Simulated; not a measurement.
Theory: DFT PBE, scalar-relativistic, plane waves, PAW. All cells share a 420 eV cutoff and Γ-centred k meshes spaced at most about 0.3 Å⁻¹ (about 0.25 or finer for metals, 2π included). Cells run with spin keep no moment; the others have no spin polarisation.

These are static total energies at zero pressure.

Question: Order these relaxed structures of Ti₂Ga by energy, lowest first, with the energy over the lowest of them.
A.

```
CELL_PARAMETERS angstrom
4.54784 0.00000 0.00000
-2.27392 3.93854 0.00000
0.00000 0.00000 2.68882
ATOMIC_POSITIONS crystal
Ti 0.33333 0.66667 0.50000
Ti 0.66667 0.33333 0.50000
Ga 0.00000 0.00000 0.00000
```

B.

```
CELL_PARAMETERS angstrom
0.00000 3.72376 3.72376
3.72376 0.00000 3.72376
3.72376 3.72376 0.00000
ATOMIC_POSITIONS crystal
Ti 0.62500 0.12500 0.12500
Ti 0.12500 0.62500 0.12500
Ti 0.12500 0.12500 0.62500
Ti 0.12500 0.12500 0.12500
Ga 0.50000 0.50000 0.50000
Ga 0.75000 0.75000 0.75000
```

C.

```
CELL_PARAMETERS angstrom
0.00000 3.04372 3.04372
3.04372 0.00000 3.04372
3.04372 3.04372 0.00000
ATOMIC_POSITIONS crystal
Ti 0.25000 0.25000 0.25000
Ti 0.75000 0.75000 0.75000
Ga 0.00000 0.00000 0.00000
```

Answer: A (0 meV/atom), C (161 meV/atom), B (271 meV/atom). Forms: A P6/mmm; C fluorite type, Fm-3m; B cubic Laves (C15) type, Fd-3m. Counting all near atoms (those within 1.25 times the shortest distance at each site; a plus sign parts nearer from farther groups): A has Ti 11, Ga 14; C has Ti 4+6, Ga 8; B has Ti 6+6, Ga 16. All come from invented guesses. The lowest form computed isn't among them: it has the Ni2In type, space group P6_3/mmc (No. 194), 16.2 Å³/atom, is reached from a cell as deposited in COD and lies 264 meV/atom below the best shown.

Cells relaxed within their symmetry can be saddle points. Some types were kept out of the candidates beforehand, so the set may lack a known form.
